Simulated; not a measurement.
Crystal: BaTiO3.

```xyz
10
Lattice="2.8277 -4.8977 0.0000 5.6553 0.0000 0.0000 2.8277 -1.6326 4.6355" Properties=species:S:1:pos:R:3 pbc="T T T"
Ba   10.8219   -6.0849    4.5142
Ba    6.3212   -3.3977    1.6175
Ti    8.6164   -5.4670    3.6268
Ti    2.7140   -1.6689    1.6036
O     5.6050   -2.0669    4.3690
O     2.8624   -3.1692    1.6723
O     4.0835   -3.1010    0.0907
O     4.2978   -5.1345    2.6004
O     7.1689   -2.5577    0.2453
O     6.8900   -4.9010    2.5414
```

Base run:

```yaml
Program: an electronic-structure code
Functional: PBE
Potentials_or_basis: built-in PAW
Cutoff: 600 eV
Density_cutoff: 2400 eV
k_mesh: 6 × 6 × 6
Occupations: fermi-dirac, width 0.05 eV
Spin: no spin polarisation
```

Its results: band gap on the k mesh 0.37 eV, indirect (least direct gap 0.44 eV); pressure 64.7 GPa; largest force 20.276 eV/Å.

Q: The run is repeated on the same cell with these changes: functional from PBE to r2SCAN; cutoff from 600 eV to 500 eV (not typed: the program's choice for these potentials); hubbard terms from none to Ti d U = 5 eV; hubbard projectors from none to ortho-atomic (the default). What comes out?

A: Band gap on the k mesh 1.04 eV, indirect (least direct gap 1.11 eV); pressure 65.8 GPa; largest force 21.305 eV/Å.

Several settings changed at once, so the effect can't be laid on one alone.

Caveats: the pressure on the cell as given is tens of GPa; spin-orbit coupling is left out, which moves the levels of the heavy elements; forces of over 1 eV/Å show positions far from the minimum, so gaps and moduli don't describe the material at rest; the PAW data sets come from PBE, with cores solved anew for the run's functional, which leaves a small shift of forces and pressure (some runs).

A k mesh can miss the band edges.

Wall-clock times with 10 atoms in the input: PBE single point, 60 s; r2SCAN+U band structure, 2.9 min. They ran on 4 threads of Arm Neoverse N1. Launch command: `dft run input.yaml --threads 4 --pin off --max-ram 11264MiB --backend cpu --events-out ev --progress --plain --runs-dir out`. The times give a sense of scale, and aren't a controlled comparison. The hosts were shared, and the program was a development build.
